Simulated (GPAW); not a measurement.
Write an ASE script for GPAW 26.7.0 that does the following.

```
Task                : equation of state
Functional          : TPSS
Potentials or basis : GPAW PAW data sets (gpaw-data 1.2.1)
Cutoff              : 600 eV
Basis               : pw
k mesh              : 11 × 11 × 11
Occupations         : fermi-dirac, width 0.05 eV
Spin                : no spin polarisation
Eigensolver         : davidson
Maxiter             : 150
Eos scales          : [0.94, 0.96, 0.98, 1.0, 1.02, 1.04, 1.06]
```

The structure of Ti lies in Ti.xyz:

```xyz
1
Lattice="0.0000000000 2.0300000000 2.0300000000 2.0300000000 0.0000000000 2.0300000000 2.0300000000 2.0300000000 0.0000000000" Properties=species:S:1:pos:R:3 pbc="T T T"
Ti     0.0000000000      0.0000000000      0.0000000000
```

This isn't the form of Ti at room conditions, which is hcp.

These files were run (other wordings do the same):

run.py

```python
from ase.eos import EquationOfState
from ase.io import Trajectory, read
from ase.units import GPa
from gpaw import GPAW, PW

atoms = read('Ti.xyz')

traj = Trajectory('eos.traj', 'w')
volumes, energies = [], []
for x in [0.94, 0.96, 0.98, 1.0, 1.02, 1.04, 1.06]:
    a = atoms.copy()
    a.set_cell(atoms.cell * x**(1 / 3), scale_atoms=True)
    calc = GPAW(mode=PW(600),
                xc='MGGA_X_TPSS+MGGA_C_TPSS',
                kpts={'size': (11, 11, 11), 'gamma': True},
                occupations={'name': 'fermi-dirac', 'width': 0.05},
                nbands=14,
                convergence={'density': 1e-05, 'energy': 1e-05},
                eigensolver='davidson',
                maxiter=150,
                txt=f'eos-{x:.2f}.txt')
    a.calc = calc
    energies.append(a.get_potential_energy(force_consistent=True))
    volumes.append(a.get_volume())
    p = -a.get_stress()[:3].mean() / GPa
    calc.write(f'eos-{x:.2f}.gpw')
    traj.write(a)
    print(f'{x:.2f} {volumes[-1]:10.4f} A^3 {energies[-1]:14.6f} eV {p:9.3f} GPa', flush=True)

v0, e0, B = EquationOfState(volumes, energies, eos='birchmurnaghan').fit()
print(f'V0 = {v0:.4f} A^3, E0 = {e0:.6f} eV, B0 = {B / GPa:.2f} GPa')
```

Potentials or basis: GPAW PAW data sets (gpaw-data 1.2.1), pw.

The run is started by

```console
$ OMP_NUM_THREADS=1 python run.py
```

It gave:

```json
{
  "Equilibrium volume": "17.12 Å³/atom (rough: see the caveat)",
  "Bulk modulus": "111 GPa (rough)"
}
```

Caveat: the PAW data sets were made with another functional, which shifts forces and pressure a little.

It took 6 min on 1 thread of Arm Neoverse V1 (shared host), peak memory 0.54 GiB.
